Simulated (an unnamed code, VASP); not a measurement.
Given: the input of a run of the unnamed code on HgS.

input.yaml

```yaml
crystal:
  lattice:
    - [0.0, 2.92585, 2.92585]
    - [2.92585, 0.0, 2.92585]
    - [2.92585, 2.92585, 0.0]
  atoms:
    - { symbol: Hg, position: [0.0, 0.0, 0.0] }
    - { symbol: S, position: [0.75, 0.75, 0.75] }
hamiltonian:
  xc: lda
  pseudopotentials: { kind: paw }
kpoints:
  mp_grid: { grid: [8, 8, 8] }
scf:
  occupations: { method: gaussian, width: 0.1 }
output:
  forces: true
  stress: true
  eigenvalues: true
```

Potentials or basis: unnamed-code PAW.

The run is started by

```bash
$ dft run input.yaml --threads 2 --pin off --max-ram 5632MiB --backend cpu --events-out ev --progress --plain --runs-dir out
```

Question: Set up the same calculation for VASP 6.6.1. Potentials there: VASP PAW LDA potentials, release 64 (Hg, S).

Answer: As run (the cutoff follows the program's own potentials):

The input run.py:

```python
from ase import Atoms
from ase.calculators.vasp import Vasp
from ase.dft.bandgap import bandgap

atoms = Atoms(
    ['Hg', 'S'],
    cell=[[0.0, 2.92585, 2.92585], [2.92585, 0.0, 2.92585], [2.92585, 2.92585, 0.0]],
    scaled_positions=[[0.0, 0.0, 0.0], [0.75, 0.75, 0.75]],
    pbc=True,
)
calc = Vasp(
    directory='calc',
    xc='lda',
    pp='LDA',
    setups='materialsproject',
    prec='Accurate',
    encut=520,
    ediff=1e-07,
    ismear=0,
    sigma=0.1,
    lreal=False,
    lasph=True,
    nelm=100,
    algo='Normal',
    isif=2,
    lwave=False,
    lcharg=False,
    kpts=[8, 8, 8],
    gamma=True,
    nbands=16,
)
atoms.calc = calc

print('energy (eV):', atoms.get_potential_energy())
print('free energy (eV):', atoms.get_potential_energy(force_consistent=True))
print('forces (eV/A):')
print(atoms.get_forces())
print('stress (eV/A^3, Voigt):', atoms.get_stress())
print('Fermi level (eV):', calc.get_fermi_level())
gap, top, bottom = bandgap(calc)
print('band gap (eV):', gap, 'from (spin, k, band)', top, 'to', bottom)
```

Potentials or basis: VASP PAW LDA potentials, release 64 (Hg, S).

Command:

```bash
$ python run.py
```

Both were run:

|  | VASP | unnamed code | unnamed code less VASP |
| --- | --- | --- | --- |
| gap on the k mesh at the Fermi level (eV) | none | none | - |
| pressure (GPa) | -0.8 | -1.3 | -0.53 |

A gap of «none» marks a metal or a gap that the smearing closes. The two sets of potentials don't hold the same shells in valence.

Caveats: the PAW data sets come from PBE, with cores solved anew for the run's functional, which leaves a small shift of forces and pressure (unnamed code). Spin-orbit coupling is left out, which matters for the levels of Hg.

How long it took:

|  | unnamed code | VASP |
| --- | --- | --- |
| wall time | 1.1 s | not given |
| run on | 2 threads | 1 core |
| processor | AMD EPYC 7R13 (Zen 3) | Intel Xeon Platinum 8375C (Ice Lake) |
| launch command | `dft run input.yaml --threads 2 --pin off --max-ram 5632MiB --backend cpu --events-out ev --progress --plain --runs-dir out` | `python run.py` |

Each time is that of a single run on a host shared with other jobs, which can slow it. A run may also have computed things that aren't shown. The unnamed code was a development build.
